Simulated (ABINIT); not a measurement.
Input of an ABINIT 10.8.3 (patched build) run:

Contents of run.abi:

```
ndtset 2

pp_dirpath "./"
pseudos "Te.GGA_PBE-JTH.xml, Sn.GGA_PBE-JTH.xml, Zr.GGA_PBE-JTH.xml"

acell 3*1.0 Angstrom
rprim
     4.0970792600     0.0000000000     0.0000000000
     0.0000000000     4.0970792600     0.0000000000
     0.0000000000     0.0000000000     8.7858365800
ntypat 3
znucl 52 50 40
natom 6
typat 1 1 2 2 3 3
xred
     0.0000000000     0.5000000000     0.3805865400
     0.5000000000     0.0000000000     0.6194134600
     0.5000000000     0.5000000000     0.0000000000
     0.0000000000     0.0000000000     0.0000000000
     0.0000000000     0.5000000000     0.7364346300
     0.5000000000     0.0000000000     0.2635653700

ecut 598.650497 eV
pawecutdg 44.0
pawxcdev 0

ixc -116133

occopt 3
tsmear 0.05 eV

nstep 100

iomode 3
prtwf 0
prteig 0
prtebands 0
enunit 1
prtden1 1

kptopt1 1
ngkpt1 7 7 3
nshiftk1 1
shiftk1 0.0 0.0 0.0
nband1 39
tolvrs1 1.0e-9

iscf2 -2
getden2 1
nband2 45
nbdbuf2 4
tolwfr2 1.0e-11
kptopt2 -7
ndivsm2 8
prteig2 1
prtvol2 -3
kptbounds2
     0.0000000000     0.0000000000     0.0000000000
     0.0000000000     0.5000000000     0.0000000000
     0.5000000000     0.5000000000     0.0000000000
     0.0000000000     0.0000000000     0.0000000000
     0.0000000000     0.0000000000     0.5000000000
     0.0000000000     0.5000000000     0.5000000000
     0.5000000000     0.5000000000     0.5000000000
     0.0000000000     0.0000000000     0.5000000000
```

Potentials or basis: JTH PAW PBE v2.0.

Command:

```sh
$ mpirun --bind-to none -np 4 abinit run.abi > log 2>&1
```

Question: Estimate the pressure.

Answer: -3.2 GPa.

Question: What does it give for the band gap along the path?

Answer: None (metal or under the smearing width).

Question: Estimate the largest force.

Answer: 0.070 eV/Å.

Stress tensor (GPa, compression positive):
```
-3.23  0.00  0.00
 0.00 -3.23  0.00
 0.00  0.00 -3.12
```

Caveat: the PAW data sets were made with another functional, which shifts forces and pressure a little; spin-orbit coupling is left out, which moves the levels of the heavy elements.

The PBEsol band structure behind this (6 atoms in its input) needed 5.3 min of wall time on 4 MPI ranks of Arm Neoverse V2. The host was shared with other jobs, which can slow a run.
